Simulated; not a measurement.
The system is WO3.

```
W O
1.0
     7.29800    0.00000    0.00000
    -3.64900    6.32025    0.00000
     0.00000    0.00000    3.89900
W O
3 9
Direct
  0.00000 0.50000 0.00000
  0.50000 0.50000 0.00000
  0.50000 0.00000 0.00000
  0.42400 0.21200 0.00000
  0.21200 0.78800 0.00000
  0.78800 0.57600 0.00000
  0.57600 0.78800 0.00000
  0.78800 0.21200 0.00000
  0.21200 0.42400 0.00000
  0.00000 0.50000 0.50000
  0.50000 0.50000 0.50000
  0.50000 0.00000 0.50000
```

| Item | Value |
| --- | --- |
| Program | unnamed code |
| Task | relaxation of cell and atoms |
| Functional | PBEsol |
| Potentials or basis | built-in PAW |
| Cutoff | 420 eV (not typed: the program's choice for these potentials) |
| k mesh | 3 × 3 × 5 |
| Occupations | fermi-dirac, width 0.05 eV |
| Spin | no spin polarisation |
| Hubbard terms | W d U = 5 eV |

At the start: volume 14.99 Å³/atom.

**Question.** Where does the relaxation end?

**Answer.** It ends after 6 steps; space group P6/mmm (No. 191, to 0.05 Å).

The path:
| step | energy change (eV) | largest force (eV/Å) | volume (Å³) |
| --- | --- | --- | --- |
| 1 | 0.0000 | 0.0967 | 179.84 |
| 2 | -0.2685 | 0.0585 | 179.73 |
| 3 | -0.2692 | 0.0037 | 179.80 |
| 4 | -0.2737 | 0.0038 | 179.80 |
| 5 | -0.2736 | 0.0005 | 179.82 |
| 6 | -0.2733 | 0.0005 | 179.82 |

Final structure:
```
CELL_PARAMETERS angstrom
7.39122 0.00000 0.00000
-3.69561 6.40098 0.00000
0.00000 0.00000 3.80072
ATOMIC_POSITIONS crystal
W 0.00000 0.50000 0.00000
W 0.50000 0.50000 0.00000
W 0.50000 0.00000 0.00000
O 0.42877 0.21439 0.00000
O 0.21439 0.78561 0.00000
O 0.78561 0.57123 0.00000
O 0.57123 0.78561 0.00000
O 0.78561 0.21439 0.00000
O 0.21439 0.42877 0.00000
O 0.00000 0.50000 0.50000
O 0.50000 0.50000 0.50000
O 0.50000 0.00000 0.50000
```

Caveat: the plane-wave basis is chosen anew once the cell has moved, so the energies of steps on either side of that aren't comparable; the pressure holds a Pulay correction of +0.6 GPa for the finite cutoff; the PAW data sets come from PBE, with cores solved anew for the run's functional, which leaves a small shift of forces and pressure.

A run of the PBEsol+U cell relaxation behind this (12 atoms in its input) took 17 s (wall time) on 4 threads of Arm Neoverse V1, with a peak memory of 0.62 GiB. The command was `dft run input.yaml --threads 4 --pin off --max-ram 11264MiB --backend cpu --events-out ev --progress --plain --runs-dir out`. The host was shared, and the program was a development build.
